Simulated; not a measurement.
## PbBrF (P4/nmm) at 4 levels of theory

One geometry, relaxed with PBE; plane waves with PAW potentials, scalar-relativistic unless the row names spin-orbit coupling. No spin polarisation but for the spin–orbit row. Gaps are the least over mesh and band path; pressure is positive in compression, and isn't given for hybrids.

Space group P4/nmm:1 (No. 129). a = 4.158 Å, b = 4.158 Å, c = 8.371 Å, α = 90.00°, β = 90.00°, γ = 90.00°
```csv
atom,site,symmetry,x,y,z
Pb,2c,4mm,0.0000,0.5000,0.1807
Br,2c,4mm,0.0000,0.5000,0.6628
F,2a,-4m2,0.0000,0.0000,0.0000
```

```json
{"level": "PBE", "cutoff (eV)": "420", "k mesh": "6×6×4", "gap (eV)": "2.67", "pressure (GPa)": "0.0"}
```

**Question.** What comes out on the same cell with r2SCAN, HSE06, PBE with spin-orbit coupling?

**Answer.**
| level | cutoff (eV) | k mesh | gap (eV) | pressure (GPa) |
| --- | --- | --- | --- | --- |
| r2SCAN | 500 | 6×6×4 | 3.10 | -1.8 |
| HSE06 | 420 | 4×4×2 | 3.68 | - |
| PBE with spin-orbit coupling | 420 | 6×6×4 | 2.37 | 0.0 |

Spin-orbit coupling matters for the bands of heavy elements and enters only rows that name it. The cell holds layers, chains or molecules and no dispersion correction was added, so their binding is poorly described.

The cell was found by a structure search, and a cell as deposited in COD relaxes into it.

Wall-clock times with 6 atoms in the input, where recorded: PBE cell relaxation (6 runs), 22 s to 6 min each; PBE single point, 2.8 min; r2SCAN single point, 3.7 min; PBE single point with spin-orbit coupling, 4.8 min; HSE06 single point, 25 min. They ran on one thread of Intel Xeon at 2.5 GHz (Skylake/Cascade Lake). Each time covers all that its run computed. The hosts were shared with other jobs. The program was a development build.
